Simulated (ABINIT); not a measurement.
Runs of ABINIT 10.8.3 (patched build) on SrMoO3. It takes space group Pm-3m (No. 221, cubic). The conventional cell has a = 4.081 Å, b = 4.081 Å, c = 4.081 Å, α = 90.00°, β = 90.00°, γ = 90.00°. Mo (site symmetry m-3m) is surrounded by 6 O at 2.04 Å. Sr (site symmetry m-3m) is surrounded by 12 O at 2.89 Å. O (site symmetry 4/mmm) is surrounded by 2 Mo at 2.04 Å. The cell is a database's computed one.

| task | level | potentials or basis | k mesh | cutoff (eV) | fine-grid cutoff | mesh quality | gap on the mesh (eV) | pressure (GPa) |
| --- | --- | --- | --- | --- | --- | --- | --- | --- |
| single point | PBEsol | JTH PAW PBE v2.0 | 3 × 3 × 3 | 626 | 1224.51 eV | coarse | none | -14.0 |
| single point | LDA | JTH PAW LDA v2.0 | 4 × 4 × 4 | 626 | 1224.51 eV | coarse | none | -20.3 |
| band structure | rPW86PBE | JTH PAW PBE v2.0 | 7 × 7 × 7 | 626 | 1224.51 eV | not flagged | none | (a) |
| band structure | WC | JTH PAW PBE v2.0 | 7 × 7 × 7 | 626 | 1224.51 eV | not flagged | none | -15.3 |
| band structure | AM05 | JTH PAW PBE v2.0 | 7 × 7 × 7 | 626 | 1224.51 eV | not flagged | none | (b) |
| single point | LDA | JTH PAW LDA v2.0 | 9 × 9 × 9 | 626 | 1224.51 eV | not flagged | none | -20.6 |
| band structure | BP86 | JTH PAW PBE v2.0 | 7 × 7 × 7 | 626 | 1224.51 eV | not flagged | none | -10.0 |
| single point | r2SCAN | JTH PAW PBE v2.0 | 3 × 3 × 3 | 762 | 1360.57 eV | coarse | none | -12.0 |

Alike in all rows: no spin polarisation; cell as given; smearing fermi-dirac 0.05 eV.

Task: Fill in the values left out.

Result: (a) -5.1; (b) -15.1.

Caveats: some runs use coarse meshes; the PAW data sets were made with another functional, which shifts forces and pressure a little (some runs); so large a pressure means that the cell lies far from this level's equilibrium, or that cutoff or potentials fall short (some runs); the potentials were made for another functional, which shifts forces and pressure (some runs).

A k mesh can miss the band edges, and the runs leave out spin-orbit coupling on Mo, Sr.

A gap of «none» marks a metal or a gap under the smearing width.

Runs at the PBE level aren't shown here.

Wall times with 5 atoms in the input: PBEsol single point, 27 s; LDA single point (2 runs), 24 to 96 s each; r2SCAN single point, 63 s; WC band structure, 2.4 min; rPW86PBE band structure, 2.5 min; BP86 band structure, 2.5 min; AM05 band structure, 3.1 min. They ran on one thread of Arm Neoverse V1. Launch command: `abinit run.abi > log 2>&1`. The times give a sense of scale, and aren't a controlled comparison. The hosts were shared, so the times are rough.
